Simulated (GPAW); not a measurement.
A run of GPAW 26.7.0:

The input run.py:

```python
import numpy as np
from ase.dft.bandgap import bandgap
from ase.io import read, write
from gpaw import GPAW, PW
from gpaw.response import ResponseContext, ResponseGroundStateAdapter
from gpaw.response.chiks import ChiKSCalculator
from gpaw.response.heisenberg import calculate_fm_magnon_energies
from gpaw.response.localft import LocalFTCalculator
from gpaw.response.mft import IsotropicExchangeCalculator
from gpaw.response.site_kernels import SphericalSiteKernels

atoms = read('NiPt.xyz')
atoms.set_initial_magnetic_moments([0.0, 2.0])

calc = GPAW(mode=PW(500),
            xc='LDA',
            kpts={'size': (8, 8, 6), 'gamma': True},
            occupations={'name': 'fermi-dirac', 'width': 0.05},
            nbands=29,
            convergence={'density': 0.0001},
            maxiter=150,
            txt='gpaw.txt')
atoms.calc = calc
energy = atoms.get_potential_energy()
calc.write('gs.gpw')
write('result.traj', atoms)
print(f'Energy: {energy:.6f} eV')
print('Moments:', calc.get_magnetic_moments().round(3))
print('Fermi level:', round(calc.get_fermi_level(), 4), 'eV')
print(f'Gap: {bandgap(calc)[0]:.4f} eV, direct: {bandgap(calc, direct=True)[0]:.4f} eV')

dense = calc.fixed_density(kpts={'size': (6, 6, 6), 'gamma': True},
                           nbands=40, convergence={'bands': 34, 'eigenstates': 1e-12},
                           update_fermi_level=True, maxiter=300, txt='dense.txt')
dense.write('dense.gpw', mode='all')

sites = [1]
moments = calc.get_magnetic_moments()[sites]
q_qc = np.array([[0.0, 0.0, 0.0], [0.1666666667, 0.0, 0.0], [0.3333333333, 0.0, 0.0], [0.5, 0.0, 0.0], [0.1666666667, 0.1666666667, 0.0], [0.3333333333, 0.3333333333, 0.0], [0.5, 0.5, 0.0]])
gs = ResponseGroundStateAdapter.from_gpw_file('dense.gpw')
context = ResponseContext(txt='mft.txt')
chiks = ChiKSCalculator(gs, context, ecut=150, nbands=34, gammacentered=True)
exchange = IsotropicExchangeCalculator(chiks, LocalFTCalculator.from_rshe_parameters(gs, context))
kernels = SphericalSiteKernels(atoms.positions[sites], [[1.228] * len(sites)])
J_qab = np.array([exchange(q_c, kernels)[..., 0] for q_c in q_qc])
E_qn = calculate_fm_magnon_energies(J_qab, q_qc, moments)
np.savetxt('exchange.dat', np.c_[q_qc, 1000 * J_qab.real.reshape((len(q_qc), -1))], fmt='%.4f')
np.savetxt('magnons.dat', np.c_[q_qc, 1000 * E_qn.real], fmt='%.4f')
for q_c, E_n in zip(q_qc, E_qn):
    print(q_c.round(4), 'magnon energies (meV):', (1000 * E_n.real).round(2))
```

NiPt.xyz

```xyz
2
Lattice="2.6733144964 0.0000000000 0.0000000000 0.0000000000 2.6733144964 0.0000000000 0.0000000000 0.0000000000 3.5299583959" Properties=species:S:1:pos:R:3 pbc="T T T"
Pt     0.0000000000      0.0000000000      0.0000000000
Ni     1.3366572482      1.3366572482      1.7649791980
```

Potentials or basis: the program's PAW data sets (release 1.2.1) made for this functional, pw.

Run with:

```bash
$ OMP_NUM_THREADS=1 python run.py
```

Hardware: 1 thread of Arm Neoverse V1, with other jobs on the host.

Problem. Estimate the wall time of this run.

Solution. It took 3.9 min on 1 thread of Arm Neoverse V1 (shared host), peak memory 0.45 GiB. Counts: scf iterations 43, plane waves 676, bands 29, k points 60.
